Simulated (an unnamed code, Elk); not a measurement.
ZnAg: levels along high-symmetry lines

```yaml
crystal:
  lattice:
    - [3.15600, 0.00000, 0.00000]
    - [0.00000, 3.15600, 0.00000]
    - [0.00000, 0.00000, 3.15600]
  atoms:
    - { symbol: Zn, position: [0.50000, 0.50000, 0.50000] }
    - { symbol: Ag, position: [0.00000, 0.00000, 0.00000] }
```

Atom numbers follow the list: Zn1, Ag2.

The cell is COD entry 9008800, as deposited and not checked against the literature; nothing was relaxed.

All numbers below come from DFT, PBE, all-electron APW+lo, Dirac cores, scalar-relativistic bands with second-variational spin-orbit coupling in Elk 11.2.3 with local patches.

The runs use a Γ-centred 9×9×9 k mesh, Fermi–Dirac smearing of 0.0816 eV, R·Kmax = 8 on the mean sphere radius, lmax = 10, no spin polarisation; the unnamed code's LAPW agrees with Elk's plain run of this crystal in finding no gap (where the two part, Elk's levels and gaps are left out); second-variational spin–orbit splittings of p shells run somewhat low.

Points in fractions of the reciprocal vectors of this cell: Γ (0, 0, 0), X (0, 0.5, 0), M (0.5, 0.5, 0), R (0.5, 0.5, 0.5). The path joins them by straight lines in the order Γ–X–M–Γ–R–X–R–M; legs that retrace an earlier one aren't tabulated. Energies are in eV from the Fermi level.

**Question.** Is there a gap?

**Answer.** none: bands cross the Fermi level, a metal.

**Question.** List the levels between -8 and 6 eV at the symmetry points.

**Answer.** 
Γ: -8.00 (×4), -7.42 (×4), -7.22 (×2), -5.58 (×4), -4.47 (×4), -4.16 (×2), 5.01 (×2), 5.42 (×4)
X: -7.72 (×2), -7.68 (×2), -7.38 (×2), -7.30 (×2), -7.14 (×2), -6.57 (×2), -5.89 (×2), -5.31 (×2), -5.25 (×2), -5.08 (×2), -4.46 (×2), -2.67 (×2)
M: -7.69 (×2), -7.61 (×2), -7.04 (×2), -6.32 (×2), -5.28 (×2), -4.59 (×2), -4.54 (×2), -3.98 (×2), -1.74 (×2), -1.63 (×2), 1.34 (×2), 2.15 (×2)
R: -7.74 (×4), -7.52 (×2), -7.02 (×4), -6.39 (×4), -6.13 (×2), -3.98 (×4), 1.61 (×2), 3.76 (×2), 4.17 (×4), 4.64 (×4), 4.65 (×2)

Wall times with 2 atoms in the input: unnamed code, 16 s, on one thread (processor not recorded). Time covers all that its run computed. The unnamed code was a development build.
